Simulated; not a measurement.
# Ba4LiB3N6 — ¹¹B NMR of the central transition

Cell: a Materials Project structure (computed, not necessarily an observed phase).

Space group Im-3m (No. 229); a = 7.9380 Å.

```
site  Wyckoff  site symmetry       x       y       z
  Ba       8c           .-3m  0.2500  0.2500  0.2500
  Li       2a           m-3m  0.0000  0.0000  0.0000
   B       6b         4/mm.m  0.5000  0.0000  0.0000
   N      12e           4m.m  0.3290  0.0000  0.0000
```

One atom of each set is listed; the run and its k-mesh use a cell of 14 atoms with edges of 6.87, 6.87, 6.87 Å.

Method: Kohn–Sham DFT, PBE, plane waves and PAW, scalar-relativistic, 420 eV cutoff, Γ-centred 5×5×5 k-points, Fermi–Dirac smearing 0.02 eV.

¹¹B has I = 3/2 and Q = 40.59 mb (Pyykkö 2018); at 16.4 T its Larmor frequency is ν₀ = 224.1 MHz. Only the quadrupole interaction is simulated: positions count from each site's isotropic chemical shift, and J coupling is left out, as are shift anisotropy and dipolar coupling, which fast spinning averages.

Q: Simulate the second-order pattern (fast magic-angle spinning, Gaussian broadening 0.1 kHz) of site B (2 N at 1.36 Å, angle 180°).

A: The calculation gives C_Q = -3.11 MHz and η = 0.00, so ν_Q = 1.55 MHz and the centre of gravity lies at -4.80 ppm (-1.08 kHz).

(offset (kHz), height): (-2.796, 0), (-2.714, 1), (-2.632, 4), (-2.549, 5), (-2.467, 5), (-2.385, 5), (-2.302, 5), (-2.220, 5), (-2.138, 6), (-2.055, 6), (-1.973, 6), (-1.891, 6), (-1.808, 7), (-1.726, 35), (-1.643, 79), (-1.561, 58), (-1.479, 45), (-1.396, 40), (-1.314, 38), (-1.232, 36), (-1.149, 36), (-1.067, 35), (-0.985, 36), (-0.902, 37), (-0.820, 39), (-0.738, 42), (-0.655, 46), (-0.573, 55), (-0.491, 77), (-0.408, 100), (-0.326, 28), (-0.244, 1)

An axis of threefold or higher order runs through B, so V_zz lies along it and η is zero.

The run behind this (14 atoms in its input) took 17 s of wall time on one thread of Arm Neoverse V1. Launch command: `dft run input.yaml --threads 1 --pin off --max-ram 2560MiB --backend cpu --events-out ev --progress --plain --runs-dir out`. The host was shared, so the time is rough. The program was a development build.
